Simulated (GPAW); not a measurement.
Crystal: ZrC.

```xyz
2
Lattice="0.0000 2.3650 2.3650 2.3650 0.0000 2.3650 2.3650 2.3650 0.0000" Properties=species:S:1:pos:R:3 pbc="T T T"
Zr    2.3650    2.3650    2.3650
C     0.0000    0.0000    0.0000
```

- Program: GPAW 26.7.0
- Task: relaxation of cell and atoms
- Functional: PBEsol
- Potentials or basis: PAW data sets generated in the run's folder for this functional
- Cutoff: 800 eV
- Basis: pw
- k mesh: 10 × 10 × 10
- Occupations: fermi-dirac, width 0.05 eV
- Spin: no spin polarisation

At the start: pressure -9.3 GPa; volume 13.23 Å³/atom.

Task: Where does the relaxation end?

Result: Over 4 steps the energy falls by 16.1 meV/atom and the volume is 12.67 Å³/atom (-4.2 %); space group Fm-3m (No. 225, to 0.05 Å).

Step by step:
| step | energy change (eV) | largest force (eV/Å) | pressure (GPa) | volume (Å³) |
| --- | --- | --- | --- | --- |
| 1 | 0.0000 | 0.0000 | -9.31 | 26.46 |
| 2 | -0.0202 | 0.0000 | -5.93 | 26.02 |
| 3 | -0.0321 | 0.0000 | 0.28 | 25.31 |
| 4 | -0.0322 | 0.0000 | -0.01 | 25.35 |

Final structure:
```cif
data_structure
_symmetry_space_group_name_H-M 'P 1'
_symmetry_Int_Tables_number 1
_cell_length_a 3.2971
_cell_length_b 3.2971
_cell_length_c 3.2971
_cell_angle_alpha 60.000
_cell_angle_beta 60.000
_cell_angle_gamma 60.000
_cell_volume 25.35
loop_
_atom_site_label
_atom_site_type_symbol
_atom_site_fract_x
_atom_site_fract_y
_atom_site_fract_z
_atom_site_occupancy
Zr1 Zr 0.50000 0.50000 0.50000 1
C1 C 0.00000 0.00000 0.00000 1
```

Caveat: the real-space grid changes only in steps as the cell moves.

The PBEsol cell relaxation behind this (2 atoms in its input) took 47 s of wall time on one thread of Intel Xeon 6975P-C (Granite Rapids). The host was shared, so the time is rough.
